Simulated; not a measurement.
A run of the program:

Contents of input.yaml:

```yaml
crystal:
  lattice:
    - [4.268, 0.0, 0.0]
    - [0.0, 4.268, 0.0]
    - [0.0, 0.0, 4.268]
  atoms:
    - { symbol: Ba, position: [0.0, 0.0, 0.0] }
    - { symbol: B, position: [0.5, 0.5, 0.793] }
    - { symbol: B, position: [0.5, 0.5, 0.207] }
    - { symbol: B, position: [0.5, 0.793, 0.5] }
    - { symbol: B, position: [0.793, 0.5, 0.5] }
    - { symbol: B, position: [0.5, 0.207, 0.5] }
    - { symbol: B, position: [0.207, 0.5, 0.5] }
hamiltonian:
  xc: pbesol
  pseudopotentials: { kind: paw }
kpoints:
  mp_grid: { grid: [6, 6, 6] }
scf:
  occupations: { method: fermi_dirac, width: 0.05 }
output:
  forces: true
  stress: true
  eigenvalues: true
relax:
  f_tol: 0.01
  max_steps: 40
  cell: { stress_tol: 0.05, p_target: 20.0 }
```

Potentials or basis: built-in PAW.

Launch:

```console
$ dft run input.yaml --threads 4 --pin off --max-ram 11264MiB --backend cpu --events-out ev --progress --plain --runs-dir out
```

Hardware: 4 threads of Arm Neoverse V1 (shared host).

Task: How long does it take, and how much memory?

Result: Run time: 5.8 s on 4 threads of Arm Neoverse V1, with other jobs on the host, peak memory 0.39 GiB. Counts: scf iterations 39, plane waves 1357, k points 20, bands 21, ion steps 8.
